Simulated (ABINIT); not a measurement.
NbC (Niobocarbide):

```
Nb C
1.0
     0.00000    2.23455    2.23455
     2.23455    0.00000    2.23455
     2.23455    2.23455    0.00000
Nb C
1 1
Direct
  0.00000 0.00000 0.00000
  0.50000 0.50000 0.50000
```

Base run:

* Program: ABINIT 10.8.3 (patched build)
* Functional: PBE
* Potentials or basis: PseudoDojo NC SR PBE v0.4.1 standard
* Cutoff: 1116 eV
* k mesh: 10 × 10 × 10
* Occupations: fermi-dirac, width 0.05 eV
* Spin: no spin polarisation

Its results: band gap on the k mesh none (metal or under the smearing width); pressure 3.3 GPa.

Task: The run is repeated on the same cell with these changes: functional from PBE to SCAN; potentials or basis from PseudoDojo NC SR PBE v0.4.1 standard to JTH PAW PBE v2.0; cutoff from 1116 eV to 653 eV. What comes out?

Result: Band gap on the k mesh none (metal or under the smearing width); pressure 1.8 GPa.

Caveats: the PAW data sets were made with another functional, which shifts forces and pressure a little (some runs).

Wall time of the runs with 2 atoms in the input: PBE band structure, 66 s; SCAN band structure, 3 min. They ran on one thread of Arm Neoverse V2. Launch command: `abinit run.abi > log 2>&1`. The times give a sense of scale, and aren't a controlled comparison. The hosts were shared with other jobs.
